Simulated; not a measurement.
## ScAs: one input, then a changed one

The cell is COD entry 9008711, as deposited and not checked against the literature; nothing was relaxed. It differs from other determinations. The listed cell was then made from it by scaling, straining or moving an atom.

First run: DFT, PBE, PAW with the program's default frozen-core files, scalar-relativistic.

Command: `dft run input.yaml --threads 1 --pin off --max-ram 2048MiB --backend cpu --events-out ev --progress --plain --runs-dir out` The run took about 4.1 s on 1 thread of a shared machine.

```yaml
crystal:
  lattice:
    - [0.0, 2.7973077783, 2.7973077783]
    - [2.7973077783, 0.0, 2.7973077783]
    - [2.7973077783, 2.7973077783, 0.0]
  atoms:
    - { symbol: Sc, position: [0.0, 0.0, 0.0] }
    - { symbol: As, position: [0.5, 0.5, 0.5] }
kpoints:
  mp_grid: { grid: [10, 10, 10] }
scf:
  occupations: { method: fermi_dirac, width: 0.03 }
hamiltonian:
  xc: pbe
  pseudopotentials: { kind: paw }
output:
  forces: true
  stress: true
  eigenvalues: true
  efg: { contact_densities: true }
  write_density: true
  write_potential: true
  elf: true
  volumetric_format: npy
```

Result: converged; pressure -4.55 GPa; no gap on the k mesh; 6 SCF iterations.

The input is then changed:

```diff
@@ -14,4 +14,5 @@
   xc: pbe
   pseudopotentials: { kind: paw }
+  dispersion: d3bjatm
 output:
   forces: true
@@ -19,7 +20,5 @@
   eigenvalues: true
   efg: { contact_densities: true }
-  write_density: true
-  write_potential: true
-  elf: true
-  volumetric_format: npy
+basis:
+  ecutwfc: "450 eV"
```

Question: Predict the outcome of the changed run.

Answer: It converged; pressure -7.32 GPa; no gap on the k mesh; 6 SCF iterations.
